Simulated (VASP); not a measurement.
## ThN: equation of state with PBE

ThN:

```
CELL_PARAMETERS angstrom
0.00000 2.57200 2.57200
2.57200 0.00000 2.57200
2.57200 2.57200 0.00000
ATOMIC_POSITIONS crystal
Th 0.00000 0.00000 0.00000
N 0.50000 0.50000 0.50000
```

```yaml
Program: VASP 6.6.1
Task: equation of state
Functional: PBE
Potentials_or_basis: VASP PAW PBE potentials, release 64 (Th, N)
Cutoff: 520 eV
k_mesh: 9 × 9 × 9
Occupations: fermi-dirac, width 0.05 eV
Spin: no spin polarisation
Further_INCAR_settings: ALGO = Normal; EDIFF = 1e-07; NBANDS = 16
```

```
Equilibrium volume                      : 17.33 Å³/atom
Bulk modulus                            : 179 GPa
Pressure derivative of the bulk modulus : 4.2
```

Energy against volume, from the lowest point:
```csv
volume (Å³/atom),energy (meV/atom)
16.334,35.07
16.674,14.58
17.014,3.20
17.355,0.00
17.695,4.22
18.035,15.11
```

All runs of the series together: 110 s on 1 thread of Intel(R) Xeon(R) Platinum 8559C (Emerald Rapids) (shared host).

 Zero-point motion and thermal expansion aren't in these numbers.
